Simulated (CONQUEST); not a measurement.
Runs of CONQUEST 1.3 on SrTl. It takes space group Pm-3m (No. 221, cubic). The conventional cell has a = 4.032 Å, b = 4.032 Å, c = 4.032 Å, α = 90.00°, β = 90.00°, γ = 90.00°. Tl (site symmetry m-3m) is surrounded by 8 Sr at 3.49 Å. Sr (site symmetry m-3m) is surrounded by 8 Tl at 3.49 Å. 

| task | level | potentials or basis | cell | k mesh | smearing | mesh quality | gap on the mesh (eV) | pressure (GPa) | largest force (eV/Å) |
| --- | --- | --- | --- | --- | --- | --- | --- | --- | --- |
| density of states | LDA | PseudoDojo NC LDA, DZP, grid cutoff 120 Ha | atoms moved at random, drawn with an rms of 0.02 Å | 6 × 6 × 6 | methfessel-paxton of order 1 0.1 eV | not flagged | none | - | - |
| density of states | LDA-VWN | PseudoDojo NC LDA, DZP, grid cutoff 80 Ha | volume scaled by 0.96 | 5 × 5 × 5 | fermi-dirac 0.05 eV | not flagged | none | - | - |
| single point | PBE | PseudoDojo NC PBE, DZP, grid cutoff 120 Ha | atoms moved at random, drawn with an rms of 0.05 Å | 7 × 7 × 7 | fermi-dirac 0.05 eV | not flagged | none | 1.8 | 0.16 |
| single point | revPBE | PseudoDojo NC PBE, SZP, grid cutoff 120 Ha | atoms moved at random, drawn with an rms of 0.05 Å | 6 × 6 × 6 | fermi-dirac 0.05 eV | not flagged | none | 3.4 | 0.15 |
| single point | RPBE | PseudoDojo NC PBE, DZP, multi-site functions of range 5 bohr, grid cutoff 80 Ha | volume scaled by 0.92 | 5 × 5 × 5 | fermi-dirac 0.05 eV | not flagged | none | 18.3 | - |
| density of states | BP86 | PseudoDojo NC PBE, DZP, grid cutoff 120 Ha | as given | 4 × 4 × 4 | methfessel-paxton of order 2 0.05 eV | coarse | none | - | - |
| single point | AM05 | PseudoDojo NC PBE, DZ, grid cutoff 120 Ha | volume scaled by 1.25 | 4 × 4 × 4 | fermi-dirac 0.05 eV | coarse | none | (a) | - |

Alike in all rows: no spin polarisation.

Problem. Estimate the missing entries.

Solution. (a) -0.9.

Caveats: some runs use coarse meshes; the basis of atomic orbitals isn't converged, which shifts pressures, moduli and gaps; the potentials were made for another functional, which shifts forces and pressure (some runs); the atomic basis is small (some runs); multi-site functions contract the basis, which raises the energy a little and makes forces and stress less exact (some runs).

A k mesh can miss the band edges, and the runs leave out spin-orbit coupling on Sr, Tl.

A gap of «none» marks a metal or a gap under the smearing width.

Cost: 7 timed runs behind this needed 15 to 73 s of wall time each (median 26 s), on one thread of Intel Xeon Platinum 8259CL (Skylake/Cascade Lake) or Intel Xeon Platinum 8559C (Emerald Rapids). Among them: AM05 single point, 15 s; RPBE single point, 19 s; revPBE single point, 26 s; PBE single point, 73 s. Launch command of the longest: `Conquest`. The times give a sense of scale, and aren't a controlled comparison. The hosts were shared with other jobs, which can slow a run.
